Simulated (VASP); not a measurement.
# BaO (Fm-3m) in VASP: settings compared, part 2 of 2

VASP 6.6.1. The steps go on from the part before.

## 4. Band structure, PBE0

Contents of POSCAR:

```
BaO
1.0
    0.0000000000      2.7500000000      2.7500000000
    2.7500000000      0.0000000000      2.7500000000
    2.7500000000      2.7500000000      0.0000000000
Ba O
1 1
Direct
    0.0000000000      0.0000000000      0.0000000000
    0.5000000000      0.5000000000      0.5000000000
```

Contents of INCAR.step1:

```
ALGO = Normal
EDIFF = 1E-5
ENCUT = 520
GGA = PE
ISIF = 2
ISMEAR = 0
KPAR = 4
LASPH = True
LCHARG = False
LREAL = False
LWAVE = True
NBANDS = 15
NELM = 100
PREC = Accurate
SIGMA = 0.02
```

Contents of INCAR.step2:

```
AEXX = 0.25
ALGO = Normal
EDIFF = 1E-6
ENCUT = 520
GGA = PE
HFRCUT = -1
ISIF = 2
ISMEAR = 0
ISTART = 1
KPAR = 4
LASPH = True
LCHARG = False
LHFCALC = True
LREAL = False
LWAVE = False
NBANDS = 15
NELM = 100
PREC = Accurate
PRECFOCK = Fast
SIGMA = 0.02
```

Contents of KPOINTS:

```
k-points
0
Gamma
  6 6 6
```

Contents of KPOINTS_OPT:

```
path GXWKGLUWLK,UX
10
line-mode
reciprocal
 0.0000000000  0.0000000000  0.0000000000  G
 0.5000000000  0.0000000000  0.5000000000  X

 0.5000000000  0.0000000000  0.5000000000  X
 0.5000000000  0.2500000000  0.7500000000  W

 0.5000000000  0.2500000000  0.7500000000  W
 0.3750000000  0.3750000000  0.7500000000  K

 0.3750000000  0.3750000000  0.7500000000  K
 0.0000000000  0.0000000000  0.0000000000  G

 0.0000000000  0.0000000000  0.0000000000  G
 0.5000000000  0.5000000000  0.5000000000  L

 0.5000000000  0.5000000000  0.5000000000  L
 0.6250000000  0.2500000000  0.6250000000  U

 0.6250000000  0.2500000000  0.6250000000  U
 0.5000000000  0.2500000000  0.7500000000  W

 0.5000000000  0.2500000000  0.7500000000  W
 0.5000000000  0.5000000000  0.5000000000  L

 0.5000000000  0.5000000000  0.5000000000  L
 0.3750000000  0.3750000000  0.7500000000  K

 0.6250000000  0.2500000000  0.6250000000  U
 0.5000000000  0.0000000000  0.5000000000  X
```

Run with:

```bash
> cat potpaw_PBE.64/Ba_sv/POTCAR potpaw_PBE.64/O/POTCAR > POTCAR
> cp INCAR.step1 INCAR
> mpirun -np 4 vasp_std > vasp.out
> cp INCAR.step2 INCAR
> mpirun -np 4 vasp_std > vasp.out
```

It took 23 min on 4 MPI ranks of Intel Xeon Platinum 8375C at 2.90GHz (Ice Lake), shared host; peak memory 0.24 GiB.

It converged, with:

```
Free energy             : -14.4318 eV
Pressure                : 3.1 GPa
Band gap on the k mesh  : 3.90 eV, direct
Band gap along the path : 3.90 eV, direct
```

Levels at the corners of the path, in eV from the valence-band top:
| point | band 4 | band 5 | band 6 | band 7 | band 8 | band 9 | band 10 | band 11 | band 12 | band 13 |
| --- | --- | --- | --- | --- | --- | --- | --- | --- | --- | --- |
| Γ | -10.79 | -10.79 | -0.45 | -0.45 | -0.45 | 5.67 | 6.85 | 6.85 | 6.85 | 9.25 |
| X | -11.47 | -11.47 | -0.22 | -0.22 | 0.00 | 3.90 | 8.30 | 11.38 | 11.84 | 12.35 |
| X | -11.47 | -11.47 | -0.22 | -0.22 | 0.00 | 3.90 | 8.30 | 11.38 | 11.84 | 12.35 |
| W | -12.03 | -10.88 | -1.56 | -0.23 | -0.23 | 6.75 | 6.75 | 9.23 | 12.38 | 12.47 |
| W | -12.03 | -10.88 | -1.56 | -0.23 | -0.23 | 6.75 | 6.75 | 9.23 | 12.38 | 12.47 |
| K | -11.34 | -11.28 | -1.06 | -0.88 | -0.17 | 5.45 | 8.87 | 9.41 | 11.11 | 12.13 |
| K | -11.34 | -11.28 | -1.06 | -0.88 | -0.17 | 5.45 | 8.87 | 9.41 | 11.11 | 12.13 |
| Γ | -10.79 | -10.79 | -0.45 | -0.45 | -0.45 | 5.67 | 6.85 | 6.85 | 6.85 | 9.25 |
| Γ | -10.79 | -10.79 | -0.45 | -0.45 | -0.45 | 5.67 | 6.85 | 6.85 | 6.85 | 9.25 |
| L | -10.91 | -10.91 | -2.22 | -1.73 | -1.73 | 7.14 | 9.59 | 9.59 | 10.44 | 13.25 |
| L | -10.91 | -10.91 | -2.22 | -1.73 | -1.73 | 7.14 | 9.59 | 9.59 | 10.44 | 13.25 |
| U | -11.34 | -11.28 | -1.06 | -0.88 | -0.17 | 5.45 | 8.87 | 9.41 | 11.11 | 12.13 |
| U | -11.34 | -11.28 | -1.06 | -0.88 | -0.17 | 5.45 | 8.87 | 9.41 | 11.11 | 12.13 |
| W | -12.03 | -10.88 | -1.56 | -0.23 | -0.23 | 6.75 | 6.75 | 9.23 | 12.38 | 12.47 |
| W | -12.03 | -10.88 | -1.56 | -0.23 | -0.23 | 6.75 | 6.75 | 9.23 | 12.38 | 12.47 |
| L | -10.91 | -10.91 | -2.22 | -1.73 | -1.73 | 7.14 | 9.59 | 9.59 | 10.44 | 13.25 |
| L | -10.91 | -10.91 | -2.22 | -1.73 | -1.73 | 7.14 | 9.59 | 9.59 | 10.44 | 13.25 |
| K | -11.34 | -11.28 | -1.06 | -0.88 | -0.17 | 5.45 | 8.87 | 9.41 | 11.11 | 12.13 |
| U | -11.34 | -11.28 | -1.06 | -0.88 | -0.17 | 5.45 | 8.87 | 9.41 | 11.11 | 12.13 |
| X | -11.47 | -11.47 | -0.22 | -0.22 | 0.00 | 3.90 | 8.30 | 11.38 | 11.84 | 12.35 |

Caveat: the PAW data sets were made with another functional, which shifts forces and pressure a little; spin-orbit coupling is left out, which moves the levels of the heavy elements.

## 5. Density of states, SCAN+MBD-FI

Contents of INCAR:

```
PREC = Accurate
ENCUT = 520
EDIFF = 1E-7
ISMEAR = -5
SIGMA = 0.05
LREAL = False
LASPH = True
NELM = 80
ALGO = Normal
ISIF = 2
LWAVE = False
LCHARG = False
METAGGA = SCAN
LMIXTAU = True
IVDW = 263
LORBIT = 11
NBANDS = 15
NEDOS = 1001
```

Contents of KPOINTS:

```
regular mesh
0
Gamma
  8 8 8
```

Contents of POSCAR:

```
BaO
3.8891
    0.000000000000      0.707104471472      0.707104471472
    0.707104471472      0.000000000000      0.707104471472
    0.707104471472      0.707104471472      0.000000000000
Ba O
1 1
Direct
    0.0000000000      0.0000000000      0.0000000000
    0.5000000000      0.5000000000      0.5000000000
```

Run with:

```bash
> cat potpaw_PBE.64/Ba_sv/POTCAR potpaw_PBE.64/O/POTCAR > POTCAR
> mpirun -np 1 vasp_std > vasp.out
```

It took 2.1 min on 1 thread of Intel Xeon Platinum 8559C (Emerald Rapids), shared host; peak memory 0.18 GiB.

It converged, with:

```yaml
Free_energy: -51.8397 eV
Pressure: 0.0 GPa
Band_gap_on_the_k_mesh: 2.21 eV, direct
Valence_electrons_inside_the_program's_atomic_spheres: Ba 7.97; O 4.99
Hirshfeld_charges: Ba +0.47; O -0.47 e
Dispersion_energy_per_atom: -0.319 eV
```

Levels at points of the mesh, in eV from the valence-band top:
```tsv
k point	band 4	band 5	band 6	band 7	band 8	band 9	band 10	band 11	band 12	band 13
(0.00, 0.00, 0.00)	-10.68	-10.68	-0.43	-0.43	-0.43	4.12	5.09	5.09	5.09	7.69
(0.50, 0.00, 0.00)	-10.80	-10.80	-2.08	-1.59	-1.59	5.31	7.71	7.71	8.77	11.43
(0.50, 0.50, 0.00)	-11.30	-11.30	-0.21	-0.21	0.00	2.21	6.69	9.77	10.06	10.37
```

States per cell in windows of 1 eV (zero at the valence-band top; states under -8 eV left out):
| from (eV) | total | O2_p | Ba1_d | Ba1_p | Ba1_s | O2_s | O2_d |
| --- | --- | --- | --- | --- | --- | --- | --- |
| -8.0 | 0.00 | 0.00 | 0.00 | 0.00 | 0.00 | 0.00 | 0.00 |
| -7.0 | 0.00 | 0.00 | 0.00 | 0.00 | 0.00 | 0.00 | 0.00 |
| -6.0 | 0.00 | 0.00 | 0.00 | 0.00 | 0.00 | 0.00 | 0.00 |
| -5.0 | 0.00 | 0.00 | 0.00 | 0.00 | 0.00 | 0.00 | 0.00 |
| -4.0 | 0.00 | 0.00 | 0.00 | 0.00 | 0.00 | 0.00 | 0.00 |
| -3.0 | 0.00 | 0.00 | 0.00 | 0.00 | 0.00 | 0.00 | 0.00 |
| -2.0 | 2.82 | 1.51 | 0.19 | 0.05 | 0.05 | 0.00 | 0.00 |
| -1.0 | 3.15 | 1.85 | 0.12 | 0.18 | 0.01 | 0.00 | 0.00 |
| 0.0 | 0.00 | 0.00 | 0.00 | 0.00 | 0.00 | 0.00 | 0.00 |
| 1.0 | 0.00 | 0.00 | 0.00 | 0.00 | 0.00 | 0.00 | 0.00 |
| 2.0 | 0.12 | 0.00 | 0.05 | 0.00 | 0.00 | 0.00 | 0.00 |
| 3.0 | 0.45 | 0.02 | 0.20 | 0.00 | 0.00 | 0.00 | 0.00 |
| 4.0 | 1.11 | 0.10 | 0.45 | 0.01 | 0.01 | 0.00 | 0.00 |
| 5.0 | 0.88 | 0.09 | 0.32 | 0.01 | 0.03 | 0.01 | 0.00 |
| 6.0 | 1.89 | 0.15 | 0.75 | 0.05 | 0.07 | 0.03 | 0.00 |
| 7.0 | 1.50 | 0.08 | 0.82 | 0.03 | 0.02 | 0.03 | 0.00 |

Caveat: the PAW data sets were made with another functional, which shifts forces and pressure a little; spin-orbit coupling is left out, which moves the levels of the heavy elements. A k mesh can miss the band edges.

## 6. Band structure, RPBE+D3, collinear spin, ferromagnetic start

Contents of INCAR:

```
PREC     = Accurate       # precision mode
ENCUT    = 300            # plane-wave cutoff, eV
EDIFF    = 1E-6           # SCF threshold, eV
ISMEAR   = 0              # smearing method
SIGMA    = 0.05           # smearing width, eV
LREAL    = False          # projectors in reciprocal space
LASPH    = True           # aspherical terms in the spheres
NELM     = 80             # most SCF steps
ALGO     = Normal         # electronic algorithm
ISIF     = 2              # what is computed and relaxed
LWAVE    = False          # write WAVECAR
LCHARG   = False          # write CHGCAR
ISPIN    = 2              # spin polarisation
MAGMOM   = 0.5 0          # initial moments
LORBIT   = 11             # projections on sites
GGA      = RP             # functional
IVDW     = 11             # dispersion correction
NBANDS   = 19             # bands
LMAXMIX  = 4              # l up to which the mixer works
NELECT   = 17.0
```

KPOINTS is that of step 5.

POSCAR is that of step 5.

KPOINTS_OPT: that of step 4 with these lines changed.

```diff
@@ -1,3 +1,3 @@
 path GXWKGLUWLK,UX
-10
+15
 line-mode
```

Potentials or basis: VASP PAW PBE potentials, release 64 (Ba_sv, O).

Run with:

```bash
> cat potpaw_PBE.64/Ba_sv/POTCAR potpaw_PBE.64/O/POTCAR > POTCAR
> mpirun -np 1 vasp_std > vasp.out
```

OUTCAR:

```text
PREC = Accurate
   ENCUT = 300
   EDIFF = 1E-6
   ISMEAR = 0
   LREAL = False
   LASPH = True
   NELM = 80
   ISIF = 2
   ISPIN = 2
   LORBIT = 11
   GGA = RP
   IVDW = 11
   NELECT = 17.0
 IVDW          = 11

 ion  position               nearest neighbor table
   1  0.000  0.000  0.000-   2 2.75   2 2.75   2 2.75   2 2.75   2 2.75   2 2.75
   2  0.500  0.500  0.500-   1 2.75   1 2.75   1 2.75   1 2.75   1 2.75   1 2.75

  LATTYP: Found a face centered cubic cell.
 ALAT       =     5.5000000000

  Lattice vectors:

[... 1276 lines left out ...]
  in kB      89.21731    89.21731    89.21731     0.00000     0.00000     0.00000
  external pressure =       89.22 kB  Pullay stress =        0.00 kB

 VOLUME and BASIS-vectors are now :
 -----------------------------------------------------------------------------
  energy-cutoff  :      300.00
  volume of cell :       41.59
      direct lattice vectors                 reciprocal lattice vectors
     0.000000000  2.750000000  2.750000000    -0.181818182  0.181818182  0.181818182
     2.750000000  0.000000000  2.750000000     0.181818182 -0.181818182  0.181818182
     2.750000000  2.750000000  0.000000000     0.181818182  0.181818182 -0.181818182

 POSITION                                       TOTAL-FORCE (eV/Angst)
 -----------------------------------------------------------------------------------
      0.00000      0.00000      0.00000         0.000000      0.000000      0.000000
      2.75000      2.75000      2.75000        -0.000000      0.000000      0.000000
 -----------------------------------------------------------------------------------
    total drift:                                0.000000     -0.000000      0.000000

  FREE ENERGIE OF THE ION-ELECTRON SYSTEM (eV)
  ---------------------------------------------------
  free  energy   TOTEN  =        -6.4595492010 eV

  energy  without entropy=       -6.4573339670  energy(sigma->0) =       -6.45844158

 total charge

# of ion       s       p       d       tot
------------------------------------------
    1        2.024   5.617   0.744   8.384
    2        1.673   3.510   0.000   5.184
--------------------------------------------------
tot          3.697   9.127   0.744  13.568

 magnetization (x)

# of ion       s       p       d       tot
------------------------------------------
    1        0.005  -0.001   0.028   0.032
    2        0.002   0.001   0.000   0.003
--------------------------------------------------
tot          0.006   0.000   0.028   0.035
```

Wall time 35 s (1 thread of Intel Xeon Platinum 8559C (Emerald Rapids), shared host); peak memory 0.17 GiB.

The run converged, but a check on its numbers failed (symmetry, net force, bounds or a known fault of this set-up), so they aren't taken as properties of the crystal.

Caveat: the cell is charged against a uniform background, so pressure and absolute levels hang on convention; the cutoff lies under the usual one of these potentials, so the numbers hold a large basis-set error; the PAW data sets were made with another functional, which shifts forces and pressure a little; spin-orbit coupling is left out, which moves the levels of the heavy elements; pairwise dispersion overbinds metals, which lowers pressure and volume.

## 7. For comparison

An earlier run on the cell as given: functional PBE; potentials or basis VASP PAW PBE potentials, release 64 (Ba_sv, O); cutoff 520 eV; k mesh 8 × 8 × 8; occupations fermi-dirac, width 0.05 eV; no spin polarisation.

* Pressure: 4.9 GPa
* Band gap on the k mesh: 1.90 eV, direct

## 8. Summary

```csv
task,level,k mesh,smearing,ladder,grid for exact exchange (PRECFOCK),screening parameter,exchange at q = 0,gap on the mesh (eV),pressure (GPa)
band structure,HSE06,6 × 6 × 6,gaussian 0.02 eV,free,Fast,0.2 1/A,-,3.19,3.1
band structure,HSE03,6 × 6 × 6,gaussian 0.02 eV,free,Fast,-,-,2.93,3.2
band structure,PBE0,6 × 6 × 6,gaussian 0.02 eV,free,Fast,-,truncated,3.90,3.1
density of states,SCAN+MBD-FI,8 × 8 × 8,tetrahedron,-,-,-,-,2.21,0.0
single point,PBE,8 × 8 × 8,fermi-dirac 0.05 eV,-,-,-,-,1.90,4.9
```

Alike in all rows: potentials or basis VASP PAW PBE potentials, release 64 (Ba_sv, O); no spin polarisation; cell as given; cutoff (eV) 520.

On the cell as given the gap runs from 1.90 eV (PBE) to 3.90 eV (PBE0); the meshes differ, which moves gaps too. The pressure there spans 0.0 GPa (SCAN+MBD-FI) to 4.9 GPa (PBE); a positive pressure means that this level wants a larger cell, a negative one a smaller.

Caveats: spin-orbit coupling is left out, which moves the levels of the heavy elements; the PAW data sets were made with another functional, which shifts forces and pressure a little (some runs).

Total energies depend on the potentials used, so only differences within one code and one set of settings carry meaning.
